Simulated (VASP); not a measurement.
A run of VASP 6.6.1 is set up as follows.

File INCAR:

```
SYSTEM = Cu3Sn
ALGO = Fast
EDIFF = 1E-6
ENCUT = 520
GGA = PS
ISIF = 2
ISMEAR = 0
LASPH = .True.
LCHARG = .True.
LELF = .True.
LREAL = .False.
LVHAR = .True.
LWAVE = .False.
NBANDS = 57
NELM = 100
PREC = Accurate
SIGMA = 0.1
```

Contents of KPOINTS:

```
k-points
0
Gamma
  9 9 8
  0 0 0
```

Contents of POSCAR:

```
Cu3Sn
1.0
    5.4816212162      0.0000000000      0.0000000000
   -2.7408106081      4.7472232271      0.0000000000
    0.0000000000      0.0000000000      4.2502131008
Cu Sn
6 2
Direct
    0.1557471050      0.8442528950      0.7500000000
    0.3114942099      0.1557471050      0.2500000000
    0.8442528950      0.6885057901      0.2500000000
    0.1557471050      0.3114942099      0.7500000000
    0.6885057901      0.8442528950      0.7500000000
    0.8442528950      0.1557471050      0.2500000000
    0.3333333333      0.6666666667      0.2500000000
    0.6666666667      0.3333333333      0.7500000000
```

Potentials or basis: VASP PAW PBE potentials, release 64 (Cu, Sn_d).

Launch:

```console
$ cat potpaw_PBE.64/Cu/POTCAR potpaw_PBE.64/Sn_d/POTCAR > POTCAR
$ mpirun -np 1 vasp_std > vasp.out
```

(1) Predict the pressure.

(2) What does it give for the band gap on the k mesh?

(3) Estimate the largest force.

Results:

(1) 0.6 GPa.

(2) none (metal or under the smearing width).

(3) 0.008 eV/Å.

Caveat: the PAW data sets were made with another functional, which shifts forces and pressure a little.

The PBEsol single point behind this (8 atoms in its input) needed 9.5 min (wall time) on one MPI rank of Intel Xeon Platinum 8559C (Emerald Rapids). The host was shared with other jobs.
